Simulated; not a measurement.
**BaH₂Cl₂O — ³⁷Cl nuclear quadrupole resonance**

Cell: a computed structure from the Materials Project (it need not be an observed phase).

Space group Pnma (No. 62); a = 11.1367, b = 4.6514, c = 9.0929 Å.

| site | Wyckoff | site symmetry | x | y | z |
| --- | --- | --- | --- | --- | --- |
| Ba | 4c | .m. | 0.6871 | 0.2500 | 0.3935 |
| H5 | 4c | .m. | 0.9018 | 0.7500 | 0.3356 |
| H9 | 4c | .m. | 0.8693 | 0.7500 | 0.4995 |
| Cl13 | 4c | .m. | 0.6021 | 0.7500 | 0.6227 |
| Cl17 | 4c | .m. | 0.6184 | 0.7500 | 0.1629 |
| O | 4c | .m. | 0.8324 | 0.7500 | 0.4017 |

One atom of each set is listed.

Computed with an electronic-structure code: DFT, r2SCAN, plane waves and PAW, scalar-relativistic, 500 eV cutoff, Γ-centred 2×5×3 k-points, Fermi–Dirac smearing 0.02 eV.

³⁷Cl: I = 3/2, Q = -63.93 mb (year-2017 value). Static lattice, zero field.

**Question.** Predict the zero-field ³⁷Cl lines of each site.

**Answer.** For I = 3/2 there is one line, ν = (|C_Q|/2)(1 + η²/3)^½.

```
site  atoms  V_zz (10²¹ V/m²)  C_Q (MHz)     η  line frequencies (MHz)
Cl13      4              0.92      -1.43  0.42                   0.733
Cl17      4             -1.74       2.68  0.47                    1.39
```

**Question.** And for Cl-35 (I = 3/2, Q = -81.12 mb) on Cl17?

**Answer.** C_Q scales with Q to 3.41 MHz, with lines at 1.77 MHz.

The largest force is 0.6 eV/Å, so the atoms aren't at the calculated equilibrium and relaxing them would move these values. Without spin–orbit coupling (the program notes it for Ba) the gradients can shift by some per cent, and by up to a factor of two, as the program warns.

Hardware: 1 thread of Arm Neoverse V2 (aarch64; 8 cores open to the job, memory cap 2.5 GiB, no GPU), a shared host with a load of 0.2 a core. Wall time 1.7 min, CPU time 1.7 min, peak memory 1.9 GiB.
